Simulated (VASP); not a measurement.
CsMg3:

```
Cs Mg
1.0
     3.75260    0.00000    0.00000
     0.00000    4.90076    0.00000
     0.00000    0.00000    8.43452
Cs Mg
1 3
Direct
  0.50000 0.00000 0.13759
  0.50000 0.50000 0.74904
  0.00000 0.50000 0.44918
  0.00000 0.00000 0.66419
```

The cell comes from a database or a generator and needn't be the stable form of this composition.

```yaml
Program: VASP 6.6.1
Task: relaxation of cell and atoms
Functional: SCAN
Potentials_or_basis: VASP PAW PBE potentials, release 64 (Cs_sv, Mg)
Cutoff: 600 eV
k_mesh: 5 × 5 × 3
Occupations: fermi-dirac, width 0.05 eV
Spin: no spin polarisation
```

At the start: pressure -0.3 GPa; volume 38.78 Å³/atom.

Task: How do energy, volume and symmetry change on relaxing?

Result: Over 4 steps the energy falls by 11.1 meV/atom and the volume is 37.72 Å³/atom (-2.7 %); space group Pmm2 (No. 25, to 0.05 Å).

The path:
```
step  energy change (eV)  largest force (eV/Å)  pressure (GPa)  volume (Å³)
   1              0.0000                0.0903           -0.28       155.12
   2             -0.0262                0.0564           -0.21       153.55
   3             -0.0440                0.0163           -0.06       151.27
   4             -0.0443                0.0166           -0.03       150.89
```

Final structure:
```xyz
4
Lattice="3.5760 0.0000 0.0000 0.0000 4.9936 0.0000 0.0000 0.0000 8.4497" Properties=species:S:1:pos:R:3 pbc="T T T"
Cs    1.7880    0.0000    1.1619
Mg    1.7880    2.4968    6.3176
Mg    0.0000    2.4968    3.7997
Mg    0.0000    0.0000    5.6202
```

Caveat: the PAW data sets were made with another functional, which shifts forces and pressure a little.

Time and hardware: the SCAN cell relaxation behind this (4 atoms in its input) took 7.6 min of wall time on one MPI rank of Intel Xeon 6975P-C (Granite Rapids). The command was `mpirun -np 1 vasp_std > vasp.out`. The host was shared with other jobs, which can slow a run.
